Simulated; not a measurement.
Relaxing Cd17Te16

Computed with DFT PBE, scalar-relativistic, plane waves, PAW. Run with 420 eV cutoff, 2×2×2 k-mesh, shifted by half a step, Gaussian smearing of 0.01 eV, no spin polarisation.

What was changed: Cd interstitial, charge +0, atoms relaxed at the host's cell.

In a supercell of 33 atoms the defect feels its periodic images.

Spin polarisation was left out.

Command:

```bash
dft run input.yaml --threads 4 --pin off --max-ram 10240MiB --backend cpu --events-out ev --progress --plain --runs-dir out
```

Input:

```yaml
crystal:
  lattice:
    - [0.0, -8.0932990135, -7.6666104844]
    - [0.0, 8.0932990135, -7.6666104844]
    - [9.3530235494, 0.0, 7.6666104844]
  atoms:
    - { symbol: Cd, position: [0.7917348766, 0.4580283417, 0.25] }
    - { symbol: Cd, position: [0.2917348766, 0.9580283417, 0.25] }
    - { symbol: Cd, position: [0.6667348766, 0.8330283417, 0.5] }
    - { symbol: Cd, position: [0.1667348766, 0.3330283417, 0.5] }
    - { symbol: Cd, position: [0.0417348766, 0.7080283417, 0.75] }
    - { symbol: Cd, position: [0.5417348766, 0.2080283417, 0.75] }
    - { symbol: Cd, position: [0.4167348766, 0.5830283417, 0.0] }
    - { symbol: Cd, position: [0.9167348766, 0.0830283417, 0.0] }
    - { symbol: Cd, position: [0.2080283417, 0.5417348766, 0.25] }
    - { symbol: Cd, position: [0.7080283417, 0.0417348766, 0.25] }
    - { symbol: Cd, position: [0.0830283417, 0.9167348766, 0.5] }
    - { symbol: Cd, position: [0.5830283417, 0.4167348766, 0.5] }
    - { symbol: Cd, position: [0.4580283417, 0.7917348766, 0.75] }
    - { symbol: Cd, position: [0.9580283417, 0.2917348766, 0.75] }
    - { symbol: Cd, position: [0.8330283417, 0.6667348766, 0.0] }
    - { symbol: Cd, position: [0.3330283417, 0.1667348766, 0.0] }
    - { symbol: Te, position: [0.0211692783, 0.3540675034, 0.25] }
    - { symbol: Te, position: [0.5211692783, 0.8540675034, 0.25] }
    - { symbol: Te, position: [0.8961692783, 0.7290675034, 0.5] }
    - { symbol: Te, position: [0.3961692783, 0.2290675034, 0.5] }
    - { symbol: Te, position: [0.2711692783, 0.6040675034, 0.75] }
    - { symbol: Te, position: [0.7711692783, 0.1040675034, 0.75] }
    - { symbol: Te, position: [0.6461692783, 0.4790675034, 0.0] }
    - { symbol: Te, position: [0.1461692783, 0.9790675034, 0.0] }
    - { symbol: Te, position: [0.6040675034, 0.2711692783, 0.25] }
    - { symbol: Te, position: [0.1040675034, 0.7711692783, 0.25] }
    - { symbol: Te, position: [0.4790675034, 0.6461692783, 0.5] }
    - { symbol: Te, position: [0.9790675034, 0.1461692783, 0.5] }
    - { symbol: Te, position: [0.8540675034, 0.5211692783, 0.75] }
    - { symbol: Te, position: [0.3540675034, 0.0211692783, 0.75] }
    - { symbol: Te, position: [0.2290675034, 0.3961692783, 0.0] }
    - { symbol: Te, position: [0.7290675034, 0.8961692783, 0.0] }
    - { symbol: Cd, position: [0.90625, 0.90625, 0.25] }
  host:
    lattice:
      - [2.3382558874, -4.0466495067, 0.0]
      - [2.3382558874, 4.0466495067, 0.0]
      - [0.0, 0.0, 7.6666104844]
    atoms:
      - { symbol: Cd, position: [0.8337065349, 0.1662934651, 1.0002367816] }
      - { symbol: Cd, position: [0.1662934651, 0.8337065349, 0.5002367816] }
      - { symbol: Te, position: [0.1671017749, 0.8328982251, 0.8747632184] }
      - { symbol: Te, position: [0.8328982251, 0.1671017749, 0.3747632184] }
basis:
  ecutwfc: 420
  xc_grid: 2
kpoints:
  mp_grid: { grid: [2, 2, 2], shift: [0.5, 0.5, 0.5] }
hamiltonian:
  xc: pbe
scf:
  occupations: { method: gaussian, width: 0.01 }
output:
  forces: true
  stress: false
  eigenvalues: true
  charged_corrections:
    defect_position: [0.90625, 0.90625, 0.25]
    epsilon: [[11.8405, 0.0, 0.0], [0.0, 11.8254, 0.0], [0.0, 0.0, 12.4247]]
  write_density: true
  write_potential: true
  elf: true
  volumetric_format: npy
relax:
  adjacent_minimum: "off"
  f_tol: 0.025
  max_steps: 45
```

F is the free energy.

Steps:

```tsv
step	F − F(1) (eV)	largest force component (eV/Å)
1	0.0000	1.778
2	-0.8894	0.489
3	-1.0654	0.458
4	-1.1760	0.475
5	-1.2889	0.511
6	-1.4081	0.526
7	-1.5334	0.503
8	-1.6655	0.449
9	-1.7718	0.319
10	-1.8442	0.173
11	-1.8588	0.133
12	-1.8678	0.037
13	-1.8691	0.003
```

Relaxed structure:

```cif
data_structure
_symmetry_space_group_name_H-M 'P 1'
_symmetry_Int_Tables_number 1
_cell_length_a 11.1480
_cell_length_b 11.1480
_cell_length_c 12.0936
_cell_angle_alpha 115.847
_cell_angle_beta 115.847
_cell_angle_gamma 93.102
_cell_volume 1160.68
loop_
_atom_site_label
_atom_site_type_symbol
_atom_site_fract_x
_atom_site_fract_y
_atom_site_fract_z
_atom_site_occupancy
Cd1 Cd 0.79638 0.46256 0.25000 1
Cd2 Cd 0.28726 0.96713 0.25000 1
Cd3 Cd 0.67058 0.83352 0.49747 1
Cd4 Cd 0.17211 0.34441 0.50317 1
Cd5 Cd 0.05051 0.71079 0.76242 1
Cd6 Cd 0.53810 0.19837 0.73758 1
Cd7 Cd 0.42311 0.58605 0.00253 1
Cd8 Cd 0.91894 0.09124 0.99683 1
Cd9 Cd 0.21498 0.54479 0.25000 1
Cd10 Cd 0.71357 0.04803 0.25000 1
Cd11 Cd 0.08604 0.92082 0.50033 1
Cd12 Cd 0.58804 0.41972 0.49985 1
Cd13 Cd 0.46180 0.79452 0.74815 1
Cd14 Cd 0.96365 0.29637 0.75185 1
Cd15 Cd 0.83571 0.67049 0.99967 1
Cd16 Cd 0.33819 0.16987 0.00015 1
Te1 Te 0.02588 0.36006 0.25000 1
Te2 Te 0.51559 0.86192 0.25000 1
Te3 Te 0.90556 0.72928 0.51137 1
Te4 Te 0.39785 0.23668 0.49955 1
Te5 Te 0.27975 0.61157 0.75608 1
Te6 Te 0.77367 0.10549 0.74392 1
Te7 Te 0.64419 0.46791 0.98863 1
Te8 Te 0.14830 0.98713 0.00045 1
Te9 Te 0.60870 0.27553 0.25000 1
Te10 Te 0.11073 0.77331 0.25000 1
Te11 Te 0.48415 0.64843 0.49966 1
Te12 Te 0.98727 0.15744 0.50422 1
Te13 Te 0.85652 0.52287 0.75239 1
Te14 Te 0.35414 0.02048 0.74761 1
Te15 Te 0.23449 0.39877 0.00034 1
Te16 Te 0.73305 0.90322 0.99578 1
Cd17 Cd 0.78747 0.78746 0.25000 1
```

The run converged. It took 6.1 min on 4 threads of Intel(R) Xeon(R) 6975P-C (Granite Rapids) (shared host), peak memory 5.4 GiB.